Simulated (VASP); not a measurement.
Wanted: the native input for a VASP 6.6.1 run.

```yaml
Task: single point
Functional: PBE
Potentials_or_basis: VASP PAW PBE potentials, release 64 (Au, In_d)
Cutoff: 520 eV
k_mesh: 7 × 7 × 7
Occupations: gaussian, width 0.022 eV
Spin: no spin polarisation
Further_INCAR_settings: ALGO = Normal; EDIFF = 1e-06; NBANDS = 26
```

The structure of In2Au lies in POSCAR:

```
In2Au
1.0
    0.0000000000      3.2510000000      3.2510000000
    3.2510000000      0.0000000000      3.2510000000
    3.2510000000      3.2510000000      0.0000000000
Au In
1 2
Direct
    0.0000000000      0.0000000000      0.0000000000
    0.7500000000      0.7500000000      0.7500000000
    0.2500000000      0.2500000000      0.2500000000
```

These files were run (other wordings do the same):

INCAR

```
PREC = Accurate ; ENCUT = 520
EDIFF = 1E-6 ; ISMEAR = 0
SIGMA = 0.022 ; LREAL = F
LASPH = T ; NELM = 100
ALGO = Normal ; ISIF = 2
LWAVE = F ; LCHARG = F
GGA = PE ; NBANDS = 26
```

KPOINTS

```
regular mesh
0
Gamma
  7 7 7
```

Potentials or basis: VASP PAW PBE potentials, release 64 (Au, In_d).

Command:

```sh
$ cat potpaw_PBE.64/Au/POTCAR potpaw_PBE.64/In_d/POTCAR > POTCAR
$ mpirun -np 1 vasp_std > vasp.out
```

Results of the run:

The pressure is 5.6 GPa. The band gap on the k mesh is none (metal or under the smearing width).

Run time: 14 s on 1 thread of Intel(R) Xeon(R) 6975P-C (Granite Rapids) (shared host), peak memory 0.21 GiB.
